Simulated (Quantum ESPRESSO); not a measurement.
# SnS (Cmcm) in Quantum ESPRESSO: settings compared, part 2 of 3

Quantum ESPRESSO 7.5.

## Step 3: Wannier functions, PBE

Contents of pw.in:

```
&CONTROL
  calculation = 'scf'
  prefix = 'pwscf'
  outdir = './tmp'
  pseudo_dir = './pseudo'
  tprnfor = .true.
  tstress = .true.
  disk_io = 'low'
/
&SYSTEM
  ibrav = 0
  nat = 4
  ntyp = 2
  ecutwfc = 36
  ecutrho = 216
  nbnd = 28
  occupations = 'smearing'
  smearing = 'fd'
  degauss = 0.00367493
/
&ELECTRONS
  conv_thr = 8d-10
  electron_maxstep = 120
  mixing_beta = 0.5
/
ATOMIC_SPECIES
Sn   118.7100 Sn.GGA_PBE-JTH.UPF
S     32.0600 S.GGA_PBE-JTH.UPF
CELL_PARAMETERS angstrom
   2.0740000000   -5.7400000000    0.0000000000
   2.0740000000    5.7400000000    0.0000000000
   0.0000000000    0.0000000000    4.1770000000
ATOMIC_POSITIONS crystal
Sn     0.1200000000    0.8800000000    0.7500000000
Sn     0.8800000000    0.1200000000    0.2500000000
S      0.3490000000    0.6510000000    0.7500000000
S      0.6510000000    0.3490000000    0.2500000000
K_POINTS automatic
5 5 5 0 0 0
```

Contents of nscf.in:

```
&CONTROL
  calculation = 'nscf'
  prefix = 'pwscf'
  outdir = './tmp'
  pseudo_dir = './pseudo'
  disk_io = 'low'
/
&SYSTEM
  ibrav = 0
  nat = 4
  ntyp = 2
  ecutwfc = 36
  ecutrho = 216
  nbnd = 36
  occupations = 'smearing'
  smearing = 'fd'
  degauss = 0.00367493
  nosym = .true.
  noinv = .true.
/
&ELECTRONS
  conv_thr = 1d-09
  electron_maxstep = 120
  mixing_beta = 0.5
  diago_full_acc = .true.
/
ATOMIC_SPECIES
Sn   118.7100 Sn.GGA_PBE-JTH.UPF
S     32.0600 S.GGA_PBE-JTH.UPF
CELL_PARAMETERS angstrom
   2.0740000000   -5.7400000000    0.0000000000
   2.0740000000    5.7400000000    0.0000000000
   0.0000000000    0.0000000000    4.1770000000
ATOMIC_POSITIONS crystal
Sn     0.1200000000    0.8800000000    0.7500000000
Sn     0.8800000000    0.1200000000    0.2500000000
S      0.3490000000    0.6510000000    0.7500000000
S      0.6510000000    0.3490000000    0.2500000000
K_POINTS crystal
64
  0.00000000   0.00000000   0.00000000 1.56250000e-02
  0.00000000   0.00000000   0.25000000 1.56250000e-02
  0.00000000   0.00000000   0.50000000 1.56250000e-02
  0.00000000   0.00000000   0.75000000 1.56250000e-02
  0.00000000   0.25000000   0.00000000 1.56250000e-02
  0.00000000   0.25000000   0.25000000 1.56250000e-02
[... 56 lines left out ...]
  0.75000000   0.75000000   0.50000000 1.56250000e-02
  0.75000000   0.75000000   0.75000000 1.56250000e-02
```

Contents of pw2wan.in:

```
&INPUTPP
  prefix = 'pwscf'
  outdir = './tmp'
  seedname = 'w'
  write_mmn = .true.
  write_amn = .true.
  scdm_proj = .true.
  scdm_entanglement = 'erfc'
  scdm_mu = 10.51
  scdm_sigma = 1
/
```

Contents of bands.in:

```
&CONTROL
  calculation = 'bands'
  prefix = 'pwscf'
  outdir = './tmp'
  pseudo_dir = './pseudo'
  disk_io = 'low'
/
&SYSTEM
  ibrav = 0
  nat = 4
  ntyp = 2
  ecutwfc = 36
  ecutrho = 216
  nbnd = 36
  occupations = 'smearing'
  smearing = 'fd'
  degauss = 0.00367493
/
&ELECTRONS
  conv_thr = 1d-08
  electron_maxstep = 120
  mixing_beta = 0.5
  diago_full_acc = .true.
/
ATOMIC_SPECIES
Sn   118.7100 Sn.GGA_PBE-JTH.UPF
S     32.0600 S.GGA_PBE-JTH.UPF
CELL_PARAMETERS angstrom
   2.0740000000   -5.7400000000    0.0000000000
   2.0740000000    5.7400000000    0.0000000000
   0.0000000000    0.0000000000    4.1770000000
ATOMIC_POSITIONS crystal
Sn     0.1200000000    0.8800000000    0.7500000000
Sn     0.8800000000    0.1200000000    0.2500000000
S      0.3490000000    0.6510000000    0.7500000000
S      0.6510000000    0.3490000000    0.2500000000
K_POINTS crystal
112
  0.00000000   0.00000000   0.00000000 1
  0.02355300   0.02355300   0.00000000 1
  0.04710600   0.04710600   0.00000000 1
  0.07066000   0.07066000   0.00000000 1
  0.09421300   0.09421300   0.00000000 1
  0.11776600   0.11776600   0.00000000 1
[... 104 lines left out ...]
 -0.43750000   0.43750000   0.50000000 1
 -0.50000000   0.50000000   0.50000000 1
```

Contents of w.win:

```
num_wann = 16
num_bands = 26
auto_projections = true
dis_num_iter = 0
num_iter = 0
conv_tol = 1.0d-9
conv_window = 4
num_print_cycles = 40
fermi_energy = 8.0078
bands_plot = true
write_hr = true
mp_grid = 4 4 4
exclude_bands = 1-10
begin unit_cell_cart
ang
  2.0740000000  -5.7400000000   0.0000000000
  2.0740000000   5.7400000000   0.0000000000
  0.0000000000   0.0000000000   4.1770000000
end unit_cell_cart
begin atoms_frac
Sn   0.1200000000   0.8800000000   0.7500000000
Sn   0.8800000000   0.1200000000   0.2500000000
S    0.3490000000   0.6510000000   0.7500000000
S    0.6510000000   0.3490000000   0.2500000000
end atoms_frac
begin kpoint_path
G   0.0000000000   0.0000000000   0.0000000000  X   0.2826387658   0.2826387658   0.0000000000
X   0.2826387658   0.2826387658   0.0000000000  S   0.0000000000   0.5000000000   0.0000000000
S   0.0000000000   0.5000000000   0.0000000000  R   0.0000000000   0.5000000000   0.5000000000
R   0.0000000000   0.5000000000   0.5000000000  A   0.2826387658   0.2826387658   0.5000000000
A   0.2826387658   0.2826387658   0.5000000000  Z   0.0000000000   0.0000000000   0.5000000000
Z   0.0000000000   0.0000000000   0.5000000000  G   0.0000000000   0.0000000000   0.0000000000
G   0.0000000000   0.0000000000   0.0000000000  Y  -0.5000000000   0.5000000000   0.0000000000
Y  -0.5000000000   0.5000000000   0.0000000000  X1  -0.2826387658   0.7173612342   0.0000000000
X1  -0.2826387658   0.7173612342   0.0000000000  A1  -0.2826387658   0.7173612342   0.5000000000
A1  -0.2826387658   0.7173612342   0.5000000000  T  -0.5000000000   0.5000000000   0.5000000000
T  -0.5000000000   0.5000000000   0.5000000000  Y  -0.5000000000   0.5000000000   0.0000000000
Z   0.0000000000   0.0000000000   0.5000000000  T  -0.5000000000   0.5000000000   0.5000000000
end kpoint_path
bands_num_points = 12
begin kpoints
  0.00000000   0.00000000   0.00000000
  0.00000000   0.00000000   0.25000000
  0.00000000   0.00000000   0.50000000
  0.00000000   0.00000000   0.75000000
  0.00000000   0.25000000   0.00000000
  0.00000000   0.25000000   0.25000000
[... 56 lines left out ...]
  0.75000000   0.75000000   0.50000000
  0.75000000   0.75000000   0.75000000
end kpoints
```

Potentials or basis: JTH 2.0 PBE.

Run with:

```sh
OMP_NUM_THREADS=1 pw.x -in pw.in > pw.out
OMP_NUM_THREADS=1 pw.x -in nscf.in > nscf.out
wannier90.x -pp w
OMP_NUM_THREADS=1 pw2wannier90.x -in pw2wan.in > pw2wan.out
wannier90.x w
OMP_NUM_THREADS=1 pw.x -in bands.in > bands.out
```

pw.out:

```text
This program is part of the open-source Quantum ESPRESSO suite
     for quantum simulation of materials; please cite
         "P. Giannozzi et al., J. Phys.:Condens. Matter 21 395502 (2009);
         "P. Giannozzi et al., J. Phys.:Condens. Matter 29 465901 (2017);
         "P. Giannozzi et al., J. Chem. Phys. 152 154105 (2020);
     in publications or presentations arising from this work. More details at

     file Sn.GGA_PBE-JTH.UPF: wavefunction(s)  0S 5P 0P 4D 0D renormalized
     file S.GGA_PBE-JTH.UPF: wavefunction(s)  3S 0S 3P 0P renormalized
     Message from routine setup:
     using ibrav=0 with symmetry is DISCOURAGED, use correct ibrav instead

     G-vector sticks info
     --------------------
     sticks:   dense  smooth     PW     G-vecs:    dense   smooth      PW
     Sum        1461     967    311                35973    19565    3407

     Using Slab Decomposition

     bravais-lattice index     =            0
     lattice parameter (alat)  =      11.5334  a.u.
     unit-cell volume          =     671.1378 (a.u.)^3
     number of atoms/cell      =            4
     number of atomic types    =            2
     number of electrons       =        40.00
     number of Kohn-Sham states=           28
     kinetic-energy cutoff     =      36.0000  Ry
     charge density cutoff     =     216.0000  Ry
     scf convergence threshold =      8.0E-10
     mixing beta               =       0.5000
     number of iterations used =            8  plain     mixing
     Exchange-correlation= SLA PW PBX PBC
                           (   1   4   3   4   0   0   0)

     celldm(1)=  11.533380  celldm(2)=   0.000000  celldm(3)=   0.000000
     celldm(4)=   0.000000  celldm(5)=   0.000000  celldm(6)=   0.000000

     crystal axes: (cart. coord. in units of alat)
               a(1) = (   0.339822  -0.940490   0.000000 )
               a(2) = (   0.339822   0.940490   0.000000 )
               a(3) = (   0.000000   0.000000   0.684395 )

     reciprocal axes: (cart. coord. in units 2 pi/alat)
               b(1) = (  1.471360 -0.531638  0.000000 )
               b(2) = (  1.471360  0.531638 -0.000000 )
               b(3) = ( -0.000000  0.000000  1.461145 )

     PseudoPot. # 1 for Sn read from file:
     Sn.GGA_PBE-JTH.UPF
     Pseudo is Projector augmented-wave + core cor, Zval = 14.0
     Generated using ATOMPAW code
     Shape of augmentation charge: BESSEL
     Using radial grid of 1090 points,  6 beta functions with:
                l(1) =   0
                l(2) =   0
                l(3) =   1
                l(4) =   1
                l(5) =   2
                l(6) =   2
     Q(r) pseudized with 0 coefficients

     PseudoPot. # 2 for S  read from file:
     S.GGA_PBE-JTH.UPF
     Pseudo is Projector augmented-wave + core cor, Zval =  6.0
     Generated using ATOMPAW code
     Shape of augmentation charge: SINC**2
     Using radial grid of  999 points,  4 beta functions with:
                l(1) =   0
                l(2) =   0
                l(3) =   1
                l(4) =   1
     Q(r) pseudized with 0 coefficients

     atomic species   valence    mass     pseudopotential
     Sn               14.00   118.71000     Sn( 1.00)
     S                 6.00    32.06000     S ( 1.00)

      8 Sym. Ops., with inversion, found ( 4 have fractional translation)

   Cartesian axes

     site n.     atom                  positions (alat units)
         1        Sn     tau(   1) = (   0.3398216   0.7147723   0.5132961  )
         2        Sn     tau(   2) = (   0.3398216  -0.7147723   0.1710987  )
         3        S      tau(   3) = (   0.3398216   0.2840280   0.5132961  )
         4        S      tau(   4) = (   0.3398216  -0.2840280   0.1710987  )

     number of k points=    27  Fermi-Dirac smearing, width (Ry)=  0.0037
                       cart. coord. in units 2pi/alat
        k(    1) = (   0.0000000   0.0000000   0.0000000), wk =   0.0160000
        k(    2) = (   0.0000000   0.0000000   0.2922290), wk =   0.0320000
        k(    3) = (   0.0000000   0.0000000   0.5844579), wk =   0.0320000
        k(    4) = (   0.2942720   0.1063276   0.0000000), wk =   0.0640000
        k(    5) = (   0.2942720   0.1063276   0.2922290), wk =   0.1280000
        k(    6) = (   0.2942720   0.1063276   0.5844579), wk =   0.1280000
[... 19 lines left out ...]
        k(   26) = (  -0.0000000  -0.4253103   0.2922290), wk =   0.0640000
        k(   27) = (  -0.0000000  -0.4253103   0.5844579), wk =   0.0640000

     Dense  grid:    35973 G-vectors     FFT dimensions: (  54,  54,  40)

     Smooth grid:    19565 G-vectors     FFT dimensions: (  45,  45,  32)

     Check: negative core charge=   -0.000010

     Initial potential from superposition of free atoms

     starting charge      39.9972, renormalised to      40.0000

     negative rho (up, down):  1.098E-01 0.000E+00
     Starting wfcs are   52 randomized atomic wfcs

     Self-consistent Calculation

     iteration #  1     ecut=    36.00 Ry     beta= 0.50
     Davidson diagonalization with overlap
     ethr =  1.00E-02,  avg # of iterations =  6.7

     Threshold (ethr) on eigenvalues was too large:
     Diagonalizing with lowered threshold

     Davidson diagonalization with overlap
     ethr =  5.29E-04,  avg # of iterations =  2.4

     negative rho (up, down):  1.179E-01 0.000E+00

     total energy              =   -1016.75782973 Ry
     estimated scf accuracy    <       0.20230159 Ry

     iteration #  2     ecut=    36.00 Ry     beta= 0.50
     Davidson diagonalization with overlap
     ethr =  5.06E-04,  avg # of iterations =  2.5

     negative rho (up, down):  1.176E-01 0.000E+00

     total energy              =   -1016.81113432 Ry
     estimated scf accuracy    <       0.04546937 Ry

     iteration #  3     ecut=    36.00 Ry     beta= 0.50
     Davidson diagonalization with overlap
     ethr =  1.14E-04,  avg # of iterations =  3.8

     negative rho (up, down):  1.184E-01 0.000E+00

     total energy              =   -1016.82100802 Ry
     estimated scf accuracy    <       0.00266885 Ry

     iteration #  4     ecut=    36.00 Ry     beta= 0.50
     Davidson diagonalization with overlap
     c_bands:  1 eigenvalues not converged
     ethr =  6.67E-06,  avg # of iterations =  8.1

     negative rho (up, down):  1.187E-01 0.000E+00

     total energy              =   -1016.82145408 Ry
     estimated scf accuracy    <       0.00040035 Ry

     iteration #  5     ecut=    36.00 Ry     beta= 0.50
     Davidson diagonalization with overlap
     ethr =  1.00E-06,  avg # of iterations =  2.7

     negative rho (up, down):  1.185E-01 0.000E+00

     total energy              =   -1016.82150916 Ry
     estimated scf accuracy    <       0.00002173 Ry

     iteration #  6     ecut=    36.00 Ry     beta= 0.50
     Davidson diagonalization with overlap
     ethr =  5.43E-08,  avg # of iterations =  3.1
[... 15 lines left out ...]
     iteration #  8     ecut=    36.00 Ry     beta= 0.50
     Davidson diagonalization with overlap
     ethr =  4.72E-10,  avg # of iterations =  4.0

     negative rho (up, down):  1.184E-01 0.000E+00

     total energy              =   -1016.82151482 Ry
     estimated scf accuracy    <       0.00000001 Ry

     iteration #  9     ecut=    36.00 Ry     beta= 0.50
     Davidson diagonalization with overlap
     ethr =  3.38E-11,  avg # of iterations =  3.3

     negative rho (up, down):  1.184E-01 0.000E+00

     End of self-consistent calculation

          k = 0.0000 0.0000 0.0000 (  2453 PWs)   bands (ev):

   -13.7130 -13.7105 -13.6880 -13.6828 -13.6815 -13.6593 -13.6418 -13.6343
   -13.6327 -13.5956  -5.8006  -4.1187   1.7620   2.0266   3.1601   4.1545
     4.5871   5.4260   5.8954   7.0610  11.4738  11.5101  11.6875  12.0015
    12.7444  13.3317  13.3579  13.9714

          k = 0.0000 0.0000 0.2922 (  2459 PWs)   bands (ev):

   -13.7098 -13.7056 -13.6917 -13.6876 -13.6791 -13.6508 -13.6393 -13.6352
   -13.6335 -13.6019  -5.5910  -4.1600   1.1180   1.8283   3.0080   4.6721
     4.8541   5.6363   6.3262   6.8211  10.5057  10.5914  11.0648  11.9362
    12.1868  12.6348  13.4255  15.0637

          k = 0.0000 0.0000 0.5845 (  2441 PWs)   bands (ev):

   -13.7041 -13.7020 -13.6964 -13.6948 -13.6646 -13.6458 -13.6353 -13.6334
   -13.6331 -13.6161  -5.0434  -4.4467   0.5949   1.0060   3.6025   4.5680
     5.5150   5.9303   6.9533   7.0939   9.1645   9.2115   9.5596  10.1396
    12.7539  12.8643  15.5239  16.7453
[... 157 lines left out ...]
   -13.7136 -13.7014 -13.6942 -13.6826 -13.6737 -13.6532 -13.6497 -13.6307
   -13.6252 -13.6084  -5.3816  -4.4220   0.1641   1.9594   4.5304   4.6090
     5.3337   6.0097   6.4892   7.0835   9.1082   9.2927  11.0191  11.8928
    12.0738  13.0481  13.6498  14.7995

          k =-0.0000-0.4253 0.5845 (  2444 PWs)   bands (ev):

   -13.7054 -13.6995 -13.6950 -13.6905 -13.6695 -13.6591 -13.6415 -13.6322
   -13.6190 -13.6117  -4.9129  -4.4937  -0.0793   0.5686   5.2305   5.2875
     5.7857   5.9954   6.4632   7.2257   8.7002   9.9457   9.9917  10.6060
    10.7042  11.6913  15.3918  15.4181

     the Fermi energy is     7.9985 ev

!    total energy              =   -1016.82151482 Ry
     total all-electron energy =     -1016.821515 Ry
     estimated scf accuracy    <          6.8E-10 Ry
     smearing contrib. (-TS)   =      -0.00000031 Ry
     internal energy E=F+TS    =   -1016.82151451 Ry

     The total energy is F=E-TS. E is the sum of the following terms:
     one-electron contribution =    -116.78192106 Ry
     hartree contribution      =     109.77583542 Ry
     xc contribution           =     -68.73328358 Ry
     ewald contribution        =    -224.87362872 Ry
     one-center paw contrib.   =    -716.20851657 Ry

     convergence has been achieved in   9 iterations

     negative rho (up, down):  1.184E-01 0.000E+00

     Forces acting on atoms (cartesian axes, Ry/au):

     atom    1 type  1   force =    -0.00000000   -0.01636165    0.00000000
     atom    2 type  1   force =     0.00000000    0.01636165    0.00000000
     atom    3 type  2   force =     0.00000000    0.00164021    0.00000000
     atom    4 type  2   force =    -0.00000000   -0.00164021    0.00000000

     Total force =     0.023255     Total SCF correction =     0.000060

     Computing stress (Cartesian axis) and pressure

     negative rho (up, down):  1.184E-01 0.000E+00
          total   stress  (Ry/bohr**3)                   (kbar)     P=      -18.49
  -0.00015698   0.00000000   0.00000000          -23.09        0.00        0.00
  -0.00000000  -0.00006055   0.00000000           -0.00       -8.91        0.00
   0.00000000   0.00000000  -0.00015959            0.00        0.00      -23.48

=------------------------------------------------------------------------------=
   JOB DONE.
=------------------------------------------------------------------------------=
```

Wall time 5.9 min (1 thread of Arm Neoverse V2, shared host); peak memory 0.2 GiB.

What came out:

```
Free energy                   : -13834.5615 eV
Pressure                      : -1.8 GPa
Largest force                 : 0.421 eV/Å
Band gap along the path       : 0.62 eV, indirect (least direct gap 0.63 eV)
Total Wannier spread          : 52.07 Å² over 16 functions
RMS miss of the Wannier bands : 0.057 eV
```

Forces on the atoms (eV/Å):
```
Sn   0.000 -0.421  0.000
Sn   0.000  0.421  0.000
S    0.000  0.042  0.000
S    0.000 -0.042  0.000
```

Stress tensor (GPa, compression positive):
```
-2.31  0.00  0.00
 0.00 -0.89  0.00
 0.00  0.00 -2.35
```

Levels at the corners of the path, in eV from the valence-band top:
```
point  band 16  band 17  band 18  band 19  band 20  band 21  band 22  band 23  band 24  band 25
    Γ    -3.47    -3.03    -2.19    -1.72    -0.56     3.85     3.89     4.07     4.38     5.12
    X    -1.98    -1.81    -1.78    -1.28    -0.03     1.27     1.27     1.96     2.43     3.19
    S    -2.70    -1.96    -1.77    -0.80    -0.19     1.44     1.49     1.51     2.82     3.29
    R    -4.82    -3.68    -3.68    -1.72    -1.72     2.61     2.61     4.46     4.46     6.52
    A    -4.98    -3.08    -3.08    -1.81    -1.81     2.47     2.47     4.72     4.72     5.90
    Z    -3.53    -1.80    -1.80    -0.40    -0.40     1.24     1.24     2.01     2.01     5.22
    Γ    -3.47    -3.03    -2.19    -1.72    -0.56     3.85     3.89     4.07     4.38     5.12
    Y    -3.09    -2.24    -1.96    -1.70    -0.63     0.62     3.35     4.01     4.42     4.76
   X1    -1.98    -1.81    -1.78    -1.28    -0.03     1.27     1.27     1.96     2.43     3.19
   A1    -4.98    -3.08    -3.08    -1.81    -1.81     2.47     2.47     4.72     4.72     5.90
    T    -1.93    -1.74    -1.74    -1.06    -1.06     1.86     1.86     2.55     2.55     3.22
    Y    -3.09    -2.24    -1.96    -1.70    -0.63     0.62     3.35     4.01     4.42     4.76
    Z    -3.53    -1.80    -1.80    -0.40    -0.40     1.24     1.24     2.01     2.01     5.22
    T    -1.93    -1.74    -1.74    -1.06    -1.06     1.86     1.86     2.55     2.55     3.22
```

Wannier functions:
```
function  nearest atom  distance (Å)  spread (Å²)  on-site energy from the reference level (eV)
       1           4 S          0.53         1.41                                         -6.12
       2           3 S          0.53         1.44                                         -6.09
       3           4 S          0.50         1.66                                         -5.64
       4           3 S          0.52         1.67                                         -5.81
       5           3 S          0.38         1.84                                         -3.29
       6           4 S          0.37         1.81                                         -3.16
       7           3 S          0.36         1.80                                         -3.21
       8           4 S          0.37         1.92                                         -3.05
       9          2 Sn          0.75         4.81                                         -0.89
      10          1 Sn          0.87         4.79                                         -1.05
      11          2 Sn          0.64         4.23                                          0.12
      12          2 Sn          0.57         4.56                                         -0.06
      13          1 Sn          0.59         5.77                                          0.71
      14          1 Sn          0.76         4.91                                         -0.07
      15          2 Sn          0.66         4.56                                          0.19
      16          1 Sn          0.65         4.88                                          0.55
```

Parts of the spread (Å²): invariant 29.60, diagonal 0.753, off-diagonal 21.71, total 52.07. Against the direct bands the interpolation misses by 57 meV (root mean square) and 283 meV at most, for states up to 1 eV over the reference level.

Caveat: the cutoff is low for these files, which shifts pressure and relaxed volume; spin-orbit coupling is left out, which moves the levels of the heavy elements; the cell was measured hot, at 905 K.

(Part 2 of 3 ends here.)
